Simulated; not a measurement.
**NbW: equation of state with PBEsol**

The system is NbW.

```
CELL_PARAMETERS angstrom
1.61743 -2.27363 0.00000
1.61743 2.27363 0.00000
0.00000 0.00000 4.59849
ATOMIC_POSITIONS crystal
W 0.50000 0.50000 0.50000
Nb 0.00000 0.00000 0.00000
```

The cell comes from a database or a generator and needn't be the stable form of this composition.

| Property | Result |
| --- | --- |
| Program | unnamed code |
| Task | equation of state |
| Functional | PBEsol |
| Potentials or basis | built-in PAW |
| Cutoff | 420 eV |
| Density cutoff | 1680 eV |
| k mesh | 10 × 10 × 6 |
| Occupations | fermi-dirac, width 0.05 eV |
| Spin | no spin polarisation |

```yaml
Equilibrium_volume: 16.43 Å³/atom
Bulk_modulus_at_fixed_shape_and_positions: 250 GPa
Pressure_derivative_of_the_bulk_modulus: 4.1
```

Energy against volume, from the lowest point:
```csv
volume (Å³/atom),energy (meV/atom)
15.896,13.58
16.234,1.00
16.572,0.00
16.911,9.42
17.249,28.22
17.587,55.47
17.925,90.32
```

All runs of the series together: 20 s on 2 threads of Intel(R) Xeon(R) Processor @ 2.70GHz, with other jobs on the host.

Caveat: the cell was scaled at fixed shape and fractional positions, which overstates the stiffness of a crystal with free parameters, most of all of layers and chains. The run has no spin-orbit coupling, so splittings on W are missing.
